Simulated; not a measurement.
# Run, BaBiO$_{3}$

The input, for the program (plane waves, PAW):

```yaml
crystal:
  lattice:
    - [0.0, 6.218224, 0.0]
    - [3.119717, -3.109112, 4.390936]
    - [3.144853, 3.109112, -4.390936]
  atoms:
    - { symbol: Bi, position: [0.0, 0.0, 0.0] }
    - { symbol: Bi, position: [0.5, 0.5, 0.5] }
    - { symbol: Ba, position: [0.2487, 0.7516, 0.2542] }
    - { symbol: Ba, position: [0.7513, 0.2484, 0.7458] }
    - { symbol: O, position: [0.2247, 0.2284, 0.2938] }
    - { symbol: O, position: [0.2901, 0.7716, 0.7062] }
    - { symbol: O, position: [0.7753, 0.7716, 0.7062] }
    - { symbol: O, position: [0.7099, 0.2284, 0.2938] }
    - { symbol: O, position: [0.2604, 0.321, 0.8002] }
    - { symbol: O, position: [0.7396, 0.679, 0.1998] }
  symmetry: { tolerance: 0.0003 }
kpoints:
  mp_grid: { grid: [5, 5, 5], shift: [0, 0, 0] }
  band_path:
    path:
      - [0.0, 0.0, 0.0]
      - [0.7506851, -0.37534255, 0.37534255]
      - [0.2493149, -0.62465745, 0.62465745]
      - [0.0, -0.5, 0.5]
      - [0.0, 0.0, 0.0]
      - [0.0, -0.5, 0.0]
      - [0.49899415, -0.74949707, 0.24949707]
      - [0.50100585, -0.25050293, -0.24949707]
      - [0.0, 0.0, -0.5]
      - [0.0, 0.0, 0.0]
      - [0.5, -0.5, 0.0]
    npoints: 6
magnetization:
  spin_polarized: false
scf:
  occupations: { method: fermi_dirac }
  lower_state_search: "off"
  max_iter: 200
hamiltonian:
  pseudopotentials: { kind: paw }
  xc: pbe
basis:
  ecutwfc: 420
  fft_grid_basis: typed
output:
  forces: true
  stress: true
  eigenvalues: true
  populations: true
  elf: true
  write_potential: true
  volumetric_format: npy
  dos:
    e_range: [-12, 8]
    de: 0.05
    projected: { site_lists: { Ba: [Ba], Bi: [Bi], O: [O] } }
checkpoint:
  read: saved_state
```

The run starts from an earlier solution of this cell. 

Excerpt of what it printed:

```
Free energy (F): -40100.0128 eV
Harris-Foulkes:  -40100.0128 eV  (|F-HF|=1.33e-9)
Internal energy: -40099.9989 eV  (E = F + TS)
E sigma→0 (E₀):  -40100.0059 eV
Entropy (-TS):   -0.0139 eV (-1.391 meV/atom)
Fermi energy:    9.8623 eV
--- Per-component energies (eV) ---
  E_band       = -198.3181
  E_kinetic    = 1987.0775
  E_local      = -5719.8569  (includes V_loc(G=0)·N_el)
  E_nonlocal   = 1536.9832
  E_hartree    = 1994.7430
  E_xc         = -1082.0161
  E_vxc        = -1125.6556  (∫ρ·V_xc dr)
  E_paw        = -32731.8262  (= ΣΔE_a)
  E_vpaw       = -866.3664  (= ΣTr[D̂ρ^β])
  E_aug_tail   = 0.0134  (compensation charges beyond the density's cutoff)
  E_ewald      = -6085.1169
  E_smearing   = -0.0139  (= −TS)
--- Stress (GPa, compression-positive) ---
       -0.1385       0.0000      -0.0785
        0.0000       0.0414       0.0000
       -0.0785       0.0000       0.2355
  P = ⅓ Tr σ = 0.0461 GPa (0.461 kbar)
--- Löwdin populations: 10 sites ---
  site symbol       q [e]
     0     Bi     13.5841
     1     Bi     13.2293
     2     Ba      8.2269
     3     Ba      8.2269
     4      O      6.9779
     5      O      6.9779
     6      O      6.9779
     7      O      6.9779
     8      O      6.9774
     9      O      6.9774
  spilling = 0.0101 (of n_electrons = 86.0000)
```

Total energies depend on the potentials used, so only differences within one code and one set of settings carry meaning.

Origin: a database entry at a rescaled volume.

The run behind this (10 atoms in its input) took 21 s on one thread (processor not recorded). The program was a development build.
